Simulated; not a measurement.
SCF convergence of Ti4O5 against the mixing preconditioner

Computed with DFT PBE, scalar-relativistic, plane waves, PAW.

```cif
data_structure
_symmetry_space_group_name_H-M 'P 1'
_symmetry_Int_Tables_number 1
_cell_length_a 5.1155
_cell_length_b 5.1155
_cell_length_c 5.1155
_cell_angle_alpha 99.473
_cell_angle_beta 99.473
_cell_angle_gamma 132.132
_cell_volume 90.74
loop_
_atom_site_label
_atom_site_type_symbol
_atom_site_fract_x
_atom_site_fract_y
_atom_site_fract_z
_atom_site_occupancy
Ti1 Ti 0.60870 0.21655 0.82525 1
Ti2 Ti 0.21655 0.39130 0.60785 1
Ti3 Ti 0.78345 0.60870 0.39215 1
Ti4 Ti 0.39130 0.78345 0.17475 1
O1 O 0.90887 0.31075 0.21962 1
O2 O 0.31075 0.09113 0.40188 1
O3 O 0.68925 0.90887 0.59812 1
O4 O 0.09113 0.68925 0.78038 1
O5 O 0.50000 0.50000 0.00000 1
```

| Quantity | Value |
| --- | --- |
| plane-wave cutoff | 420 eV |
| Γ-centred k-mesh | 10×10×10 |
| occupation rule | Gaussian smearing, 0.1 eV |
| spin treatment | unpolarised |

Each run starts from superposed atomic densities and uses the program's default quasi-Newton mixer with a history of 8, at most 120 iterations and the default threshold on the density residual; only the mixing preconditioner differs.

**Question.** Order these values of the mixing preconditioner from fewest iterations to most.
A. kerker-dos
B. local-kerker
C. ldos
D. resta

**Answer.** C (8 iterations), B (9 iterations), D (10 iterations), A (11 iterations).

| mixing preconditioner | iterations | converged | density residual (eV) at iterations 1, 3, 5 |
| --- | --- | --- | --- |
| kerker-dos | 11 | yes | 26 0.47 0.012 |
| ldos | 8 | yes | 26 0.3 0.00047 |
| local-kerker | 9 | yes | 26 0.31 0.001 |
| resta | 10 | yes | 26 0.44 0.014 |

Cost: 4 runs of about 6.6 core-minutes in all, on Intel Xeon Processor @ 2.50GHz (Skylake/Cascade Lake) (shared hosts).